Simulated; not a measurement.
# HRh: one input, then a changed one

Structure from Materials Project entry mp-24722 (possibly hypothetical), not relaxed further. The listed cell was then made from it by scaling, straining or moving an atom.

First run: DFT, LDA, all-electron LAPW, scalar-relativistic.

Command: `dft run input.yaml --threads 1 --pin off --max-ram 3072MiB --backend cpu --events-out ev --progress --plain --runs-dir out` The run took 45 s on 1 thread of Arm Neoverse V1, with other jobs on the host.

```yaml
crystal:
  lattice:
    - [0.0, 1.9717458331, 1.9717458331]
    - [1.9717458331, 0.0, 1.9717458331]
    - [1.9717458331, 1.9717458331, 0.0]
  atoms:
    - { symbol: H, position: [0.5, 0.5, 0.5] }
    - { symbol: Rh, position: [0.0, 0.0, 0.0], spin: -1.0 }
magnetization:
  spin_polarized: true
kpoints:
  mp_grid: { grid: [17, 17, 17] }
scf:
  occupations: { method: fermi_dirac, width: 0.03 }
hamiltonian:
  xc: lda
  pseudopotentials: { kind: all_electron, lapw: { basis_error: 0.001 } }
output:
  forces: true
  stress: true
  eigenvalues: true
```

Result: converged; pressure 4.48 GPa; moment 0.00 μB; 10 SCF iterations.

The input is then changed:

```diff
@@ -12,5 +12,5 @@
   mp_grid: { grid: [17, 17, 17] }
 scf:
-  occupations: { method: fermi_dirac, width: 0.03 }
+  occupations: { method: cold, width: 0.01 }
 hamiltonian:
   xc: lda
```

Problem. What does the second run give?

Solution. It converged; energy at zero smearing +0.1 meV/atom from the first run; pressure 4.45 GPa; moment -0.08 μB; 15 SCF iterations.

The results part of its log:

```
SCF 1 converged in 15 iterations: F = -130078.863147 eV  dr2 = 7.17e-14
this state was not tested for a lower state beside it, because cold or Methfessel-Paxton smearing, or corrected tetrahedra, fill the levels in a way that the test cannot read (fill_not_monotonic; see scf.lower_state_search)
SCF converged after 15 iterations
Magnetization: -0.0804 μB (13.9598 up, 14.0402 down)
Absolute magnetization: 0.0835 μB (∫|ρ↑−ρ↓|)
Spin contamination: 0.0000 ħ² per cell (⟨S²⟩ above its minimum at these occupations)
Per-site moments (μB) at R_I (Å): [(0.0008301744175498449, 0.655309916438279), (-0.08185218163659513, 1.3164358872804185)]
Free energy (F): -130078.863147 eV
Harris-Foulkes:  -130078.863147 eV  (|F-HF|=1.16e-10)
Internal energy: -130078.863149 eV  (E = F + TS)
E sigma→0 (E₀):  -130078.863148 eV
Entropy (-TS):   0.000003 eV (0.001 meV/atom)
Fermi energy:    23.041112 eV
--- Per-component energies (eV) ---
  E_band       = -2797.428642
  E_kinetic    = 135468.646534
  E_xc         = -3665.945344
  E_electrostatic = -261881.564339  (all electrons and nuclei)
  E_smearing   = 0.000003  (= −TS)
  E_closure    = 0.000000  (closes the sum)
  E_atoms      = -130066.603999  (free atoms, spherical and without spin; not in F)
  Σ components = -130078.863147   (vs F -130078.863147, Δ=0.00e0)
  Basis errors (estimates in eV, not in F): energy 2.6e-4 per atom: plane waves 2.5e-4 (1.4e-4 summed), levels above the bands 0.0e0, relativity 3.2e-9, radial functions 1.1e-5, core shells 6.1e-7; eigenvalues (radial functions only) 1.3e-5; not estimated: angular momenta, meshes, grids; target (lapw.basis_error) 1.0e-3; muffin-tin radii H 0.655 Å, Rh 1.316 Å
--- Forces (eV/Å), atoms counted from 1 ---
  atom   1  H      0.00000000    -0.00000000    -0.00000000
  atom   2  Rh    -0.00000000     0.00000000    -0.00000000
  max |Σ_I F_I| component: 2.02e-30 eV/Å
--- Stress (GPa, compression-positive) ---
        4.445416       0.000000       0.000000
        0.000000       4.445416      -0.000000
        0.000000      -0.000000       4.445416
  P = ⅓ Tr σ = 4.4454 GPa (44.454 kbar)
--- Band table (eV; the first three rows and the last of 330) ---
  k-point 0 ↑: bands = ["-273.7591", "-273.7591", "-273.7591", "-273.7550", "-273.7550", "-55.4741", "-23.1762", "-23.1762", "-23.1762", "11.6214", "19.8959", "19.8959", "19.8959", "21.5957", "21.5957", "35.0635", "37.8516", "39.9107", "39.9107"]
  k-point 1 ↑: bands = ["-273.7591", "-273.7591", "-273.7591", "-273.7550", "-273.7550", "-55.4716", "-23.1955", "-23.1788", "-23.1788", "11.7383", "19.8339", "19.9441", "19.9441", "21.5589", "21.5589", "34.4315", "38.0214", "40.0987", "40.0987"]
  k-point 2 ↑: bands = ["-273.7591", "-273.7591", "-273.7591", "-273.7550", "-273.7550", "-55.4644", "-23.2503", "-23.1860", "-23.1860", "12.0815", "19.6590", "20.0618", "20.0618", "21.4833", "21.4833", "33.1742", "38.4449", "40.6399", "40.6399"]
  k-point 164 ↓: bands = ["-273.7757", "-273.7757", "-273.7757", "-273.7688", "-273.7688", "-55.4360", "-23.6116", "-23.5780", "-23.4419", "14.6634", "18.8401", "19.2015", "21.1179", "23.4516", "27.9901", "29.9872", "30.6811", "31.9135", "44.3675"]
```
